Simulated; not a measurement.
The cell is COD entry 1528370, as deposited and not checked against the literature; nothing was relaxed.

Input and log of a run on Sr2NCl: DFT, PBE, all-electron LAPW, scalar-relativistic.

Command: `dft run input.yaml --threads 1 --pin off --max-ram 4096MiB --backend cpu --events-out ev --progress --plain --runs-dir out` The run took 92 s on 1 thread of Arm Neoverse V1, with other jobs on the host, peak memory 0.67 GiB.

```yaml
crystal:
  lattice:
    - [1.9442986176, 1.1225413302, 6.9659]
    - [-1.9442986176, 1.1225413302, 6.9659]
    - [0.0, -2.2450826605, 6.9659]
  atoms:
    - { symbol: Sr, position: [0.2308, 0.2308, 0.2308] }
    - { symbol: Sr, position: [0.7692, 0.7692, 0.7692] }
    - { symbol: "N", position: [0.5, 0.5, 0.5] }
    - { symbol: Cl, position: [0.0, 0.0, 0.0] }
kpoints:
  mp_grid: { grid: [9, 9, 9] }
  band_path:
    path:
      - [0.0, 0.0, 0.0]
      - [0.5, 0.5, 0.5]
      - [0.8160208667, 0.1839791333, 0.5]
      - [0.5, -0.1839791333, 0.1839791333]
      - [0.5, 0.0, 0.0]
      - [0.0, 0.0, 0.0]
      - [0.3419895667, -0.3419895667, 0.0]
      - [0.6580104333, 0.0, 0.3419895667]
      - [0.5, 0.0, 0.5]
    npoints: 14
scf:
  occupations: { method: fermi_dirac, width: 0.02 }
hamiltonian:
  xc: pbe
  pseudopotentials: { kind: all_electron, lapw: { basis_error: 0.001 } }
output:
  forces: true
  stress: true
  eigenvalues: true
  populations: true
  dos: { projected: true, de: 0.2, e_range: [-14, 8] }
```

The log:

```
Sr: projections on atomic orbitals take those of the free atom 1s2 2s2 2p6 3s2 3p6 3d10 4s2 4p6 5s2, of charge +0.00 (hamiltonian.pseudopotentials.projection_atoms)
N: projections on atomic orbitals take those of the free atom 1s2 2s2 2p3, of charge +0.00 (hamiltonian.pseudopotentials.projection_atoms)
Cl: projections on atomic orbitals take those of the free atom 1s2 2s2 2p6 3s2 3p5, of charge +0.00 (hamiltonian.pseudopotentials.projection_atoms)
LAPW: plane waves up to 7.273 Å⁻¹, error target 1.0e-3 eV per atom; small_component_spin mean_spin; N in spheres of 1.244 Å, 5 of its electrons in bands, Dirac shells []; Cl in spheres of 1.371 Å, 15 of its electrons in bands, Dirac shells []; Sr in spheres of 1.371 Å, 28 of its electrons in bands, Dirac shells []
Engine: dft
Pseudopotentials: kind: all_electron
Pseudopotential: Sr, LAPW, valence charge 28, Koelling and Harmon's equation, gaussian nucleus
Pseudopotential: N, LAPW, valence charge 5, Koelling and Harmon's equation, gaussian nucleus
Pseudopotential: Cl, LAPW, valence charge 15, Koelling and Harmon's equation, gaussian nucleus
Functional definition: PBE
  parameter kappa = 0.804
  parameter beta = 0.06672455060314922
  exchange = pbe_x(kappa = kappa, mu = beta*pi^2/3)
  correlation = pbe_c(beta = beta)
Crystal: 4 atoms, lattice volume = 91.221 Å³
Basis set: ecut = 201.52604057141954 eV, 611 PW (Γ), FFT grids on a1−a3, a2−a3, a3, exchange–correlation at level 2
Bands: 46, of which v1, the nominal top of the filled ones, is band 38 counted from 1 (37 counted from 0)
Symmetry: 12 space group operations
Space group: R-3m (ITA 166), of the structure as read, at distance tolerance 4.5e-5 Å
k-points: 85 of 729
Non-local potential: Sr, projectors of the file, none
Non-local potential: N, projectors of the file, none
Non-local potential: Cl, projectors of the file, none
Initial density: superposition of atomic densities (chi_scale 0.1, normalization cell, long waves kept (reshape's long-wave potential 0.53 eV rms))
Initial wavefunctions: plane waves of lowest kinetic energy (no species holds an atomic orbital)
Functional: x = pbe(κ = 0.804, μ = 0.2195149727645171), c = pbe(β = 0.06672455060314922)
iter 1 solved again at ethr=1.47e-2 eV; its pass at ethr=1.00e-1 eV (dr2=1.12e1 eV) is discarded
SCF iter   1: F=—  HF=-187097.012200 eV  |F-HF|=—  |Δ(HF+E_count)|=         —  Δρ=6.71e-2  dr2=1.12e1  ethr=1.47e-2  ⟨swp⟩=2.0  Hψ=23759  notcnv=0
preconditioner: auto → Resta (q_TF=auto, 2.647 Å⁻¹)  ε∞=2.7  [insulator: Δε(μ)=3.987 eV  Ē_g=15.592 eV  σ=0.020 eV  W_gap=1.00  n_scr=28 (ndim 8)  ℏωp=20.6 eV  f_vac=0.003  D(μ)=0.00/eV (n_scr^D=0)  ε∞_Penn≈2.7]
iter 2 solved again at ethr=1.35e-3 eV; its pass at ethr=1.47e-2 eV (dr2=1.02e0 eV) is discarded
SCF iter   2: F=—  HF=-187093.789449 eV  |F-HF|=—  |Δ(HF+E_count)|=    3.22e0  Δρ=2.98e-2  dr2=1.02e0  ethr=1.35e-3  ⟨swp⟩=2.0  Hψ=19665  notcnv=0
SCF iter   3: F=—  HF=-187092.338420 eV  |F-HF|=—  |Δ(HF+E_count)|=    1.45e0  Δρ=2.08e-2  dr2=1.33e0  ethr=1.35e-3  ⟨swp⟩=3.0  Hψ=11519  notcnv=0
SCF iter   4: F=—  HF=-187092.272773 eV  |F-HF|=—  |Δ(HF+E_count)|=         —  Δρ=1.70e-2  dr2=6.27e-1  ethr=1.35e-3  ⟨swp⟩=3.7  Hψ=11978  notcnv=0
the basis was enlarged: its passes take 520.5 KiB over the memory plan, 1 of 1 planned eigensolver slots
SCF iter   5: F=—  HF=-187092.105673 eV  |F-HF|=—  |Δ(HF+E_count)|=   1.67e-1  Δρ=8.27e-3  dr2=1.46e-1  ethr=8.26e-4  ⟨swp⟩=2.1  Hψ=10331  notcnv=0
SCF iter   6: F=—  HF=-187092.060415 eV  |F-HF|=—  |Δ(HF+E_count)|=   4.53e-2  Δρ=9.23e-4  dr2=1.13e-3  ethr=1.92e-4  ⟨swp⟩=3.0  Hψ=12277  notcnv=0
SCF iter   7: F=—  HF=-187092.060123 eV  |F-HF|=—  |Δ(HF+E_count)|=   2.91e-4  Δρ=2.84e-4  dr2=1.40e-4  ethr=1.49e-6  ⟨swp⟩=3.0  Hψ=11597  notcnv=0
SCF iter   8: F=—  HF=-187092.060241 eV  |F-HF|=—  |Δ(HF+E_count)|=   1.18e-4  Δρ=1.46e-4  dr2=5.11e-5  ethr=1.84e-7  ⟨swp⟩=3.0  Hψ=11718  notcnv=0
SCF iter   9: F=—  HF=-187092.060214 eV  |F-HF|=—  |Δ(HF+E_count)|=   2.74e-5  Δρ=3.64e-5  dr2=3.55e-6  ethr=6.72e-8  ⟨swp⟩=2.2  Hψ=11234  notcnv=0
SCF iter  10: F=-187092.060213 eV  HF=-187092.060213 eV  |F-HF|=5.17e-8  |Δ(HF+E_count)|=   4.71e-7  Δρ=7.51e-6  dr2=9.91e-8  ethr=4.68e-9  ⟨swp⟩=2.9  Hψ=11359  notcnv=0
SCF 1 converged in 10 iterations: F = -187092.060213 eV  dr2 = 9.91e-8
NSCF: frozen V_eff on 113 k-points
SCF converged after 10 iterations
Free energy (F): -187092.060213 eV
Harris-Foulkes:  -187092.060213 eV  (|F-HF|=5.17e-8)
Internal energy: -187092.060213 eV  (E = F + TS)
E sigma→0 (E₀):  -187092.060213 eV
Fermi energy:    9.900252 eV
--- Per-component energies (eV) ---
  E_band       = -8046.698806
  E_kinetic    = 192289.200547
  E_xc         = -6684.399305
  E_electrostatic = -372696.861455  (all electrons and nuclei)
  E_smearing   = -0.000000  (= −TS)
  E_closure    = 0.000000  (closes the sum)
  E_atoms      = -187072.950120  (free atoms, spherical and without spin; not in F)
  Σ components = -187092.060213   (vs F -187092.060213, Δ=0.00e0)
  Basis errors (estimates in eV, not in F): energy 4.4e-4 per atom: plane waves 4.0e-4 (2.2e-4 summed), levels above the bands 1.5e-117, relativity 2.6e-8, radial functions 3.5e-5, core shells 9.3e-7; eigenvalues (radial functions only) 1.1e-5; not estimated: angular momenta, meshes, grids; target (lapw.basis_error) 1.0e-3; muffin-tin radii N 1.244 Å, Cl 1.371 Å, Sr 1.371 Å
--- Forces (eV/Å), atoms counted from 1 ---
  atom   1  Sr     0.00000000     0.00000000    -0.07315106
  atom   2  Sr     0.00000000    -0.00000000     0.07315106
  atom   3  N      0.00000000    -0.00000000     0.00000000
  atom   4  Cl     0.00000000     0.00000000     0.00000000
  max |Σ_I F_I| component: 1.05e-30 eV/Å
--- Stress (GPa, compression-positive) ---
        1.128588       0.000000       0.000000
        0.000000       1.128588      -0.000000
        0.000000      -0.000000       1.864028
  P = ⅓ Tr σ = 1.3737 GPa (13.737 kbar)
--- Band table (eV; the first three rows and the last of 85) ---
  k-point 0: bands = ["-317.4503", "-317.4503", "-239.8241", "-239.8241", "-239.8176", "-239.8176", "-239.8176", "-239.8176", "-238.2390", "-177.1561", "-177.1427", "-177.1427", "-111.7667", "-111.7667", "-111.7636", "-111.7636", "-111.7636", "-111.7636", "-111.7581", "-111.7581", "-111.7581", "-111.7581", "-24.9600", "-24.8675", "-8.1602", "-6.8408", "-6.8408", "-6.8292", "-6.7741", "-6.7470", "-6.7470", "-1.4884", "3.8845", "5.0150", "5.0150", "8.0460", "8.7644", "8.7644", "11.0121", "12.5058", "13.2403", "13.2403", "14.0745", "14.4938", "14.4938", "15.0029"]
  k-point 1: bands = ["-317.4503", "-317.4503", "-239.8241", "-239.8241", "-239.8176", "-239.8176", "-239.8176", "-239.8176", "-238.2390", "-177.1561", "-177.1427", "-177.1427", "-111.7667", "-111.7667", "-111.7636", "-111.7636", "-111.7636", "-111.7636", "-111.7581", "-111.7581", "-111.7581", "-111.7581", "-24.9530", "-24.8655", "-8.1027", "-7.0426", "-6.9422", "-6.8625", "-6.7900", "-6.7505", "-6.5489", "-1.4684", "3.9327", "4.8298", "4.9803", "8.1076", "8.5495", "8.7801", "11.4922", "12.6485", "12.9436", "13.5062", "13.9459", "14.4476", "14.5412", "15.1552"]
  k-point 2: bands = ["-317.4503", "-317.4503", "-239.8241", "-239.8241", "-239.8176", "-239.8176", "-239.8176", "-239.8176", "-238.2390", "-177.1561", "-177.1427", "-177.1427", "-111.7667", "-111.7667", "-111.7636", "-111.7636", "-111.7636", "-111.7636", "-111.7581", "-111.7581", "-111.7581", "-111.7581", "-24.9345", "-24.8614", "-7.9508", "-7.3079", "-7.1101", "-6.9118", "-6.7958", "-6.7641", "-6.4489", "-1.4171", "4.0256", "4.3824", "4.8935", "8.2468", "8.3752", "8.8192", "12.1367", "12.3294", "13.4012", "13.7623", "14.0628", "14.1987", "14.7189", "15.7135"]
  k-point 84: bands = ["-317.4503", "-317.4503", "-239.8241", "-239.8241", "-239.8176", "-239.8176", "-239.8176", "-239.8176", "-238.2390", "-177.1561", "-177.1427", "-177.1427", "-111.7667", "-111.7667", "-111.7636", "-111.7636", "-111.7636", "-111.7636", "-111.7581", "-111.7581", "-111.7581", "-111.7581", "-24.9507", "-24.8679", "-7.9188", "-7.5035", "-6.8762", "-6.8639", "-6.7961", "-6.7490", "-6.3103", "-1.4985", "3.9908", "4.8232", "4.9909", "7.7502", "8.6380", "8.7137", "12.0656", "12.8448", "13.1226", "13.6344", "13.8161", "14.1037", "14.9606", "15.0978"]
--- Löwdin populations: 4 sites ---
  site symbol       q [e]
     0     Sr     36.4383
     1     Sr     36.4383
     2      N      8.7442
     3     Cl     17.7035
  spilling = 0.006758 (of n_electrons = 100.000000)
```
